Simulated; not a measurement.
**Moving the pressure in PdCu**

The cell as given:

```cif
data_structure
_symmetry_space_group_name_H-M 'R-3m:H'
_symmetry_Int_Tables_number 166
_cell_length_a 2.7092
_cell_length_b 2.7092
_cell_length_c 12.6569
_cell_angle_alpha 90.000
_cell_angle_beta 90.000
_cell_angle_gamma 120.000
_cell_volume 80.45
loop_
_atom_site_label
_atom_site_type_symbol
_atom_site_symmetry_multiplicity
_atom_site_Wyckoff_symbol
_atom_site_fract_x
_atom_site_fract_y
_atom_site_fract_z
_atom_site_occupancy
Pd1 Pd 3 b 0.66667 0.33333 0.83333 1
Cu1 Cu 3 a 0.00000 0.00000 0.00000 1
```

The cell comes from a database or a generator and needn't be the stable form of this composition.

Kept alike: task relaxation of cell and atoms; functional PBEsol; k mesh 11 × 11 × 11; occupations fermi-dirac, width 0.05 eV; no spin polarisation. Program: an electronic-structure code, all-electron LAPW, scalar-relativistic. The mesh is that of the run's cell of 2 atoms. No spin-orbit coupling.

```csv
"pressure, P (GPa)",volume (Å³/atom)
0,13.102
5,12.776
10,12.494
20,12.022
30,11.637
```

The relaxations keep at least the cell's symmetry (R-3m). For a metal such a mesh leaves the last digits unconverged. The runs follow the start's structure, whether or not it is the stable one at these pressures. P is the pressure aimed at, which the runs meet within some hundredths to tenths of a GPa.

**Question.** What does the pressure change here?

**Answer.** The volume falls from 13.102 to 11.637 Å³/atom between 0 and 30 GPa. The volume falls ever more slowly, since the solid stiffens under load. At the pressures aimed at, which the runs meet within some tenths of a GPa, the step from 0 to 5 GPa gives a mean bulk modulus near 198 GPa, the last step 307 GPa.

Timing: 5 timed runs behind this (PBEsol cell relaxation; inputs of 2 atoms) needed 3.9 to 5.8 min of wall time each (median 4.8 min), on one thread of Intel Xeon at 2.5 GHz (Skylake/Cascade Lake). Launch command: `dft run input.yaml --threads 1 --pin off --max-ram 3072MiB --backend cpu --events-out ev --progress --plain --runs-dir out`. The hosts were shared, so the times are rough. The program was a development build.
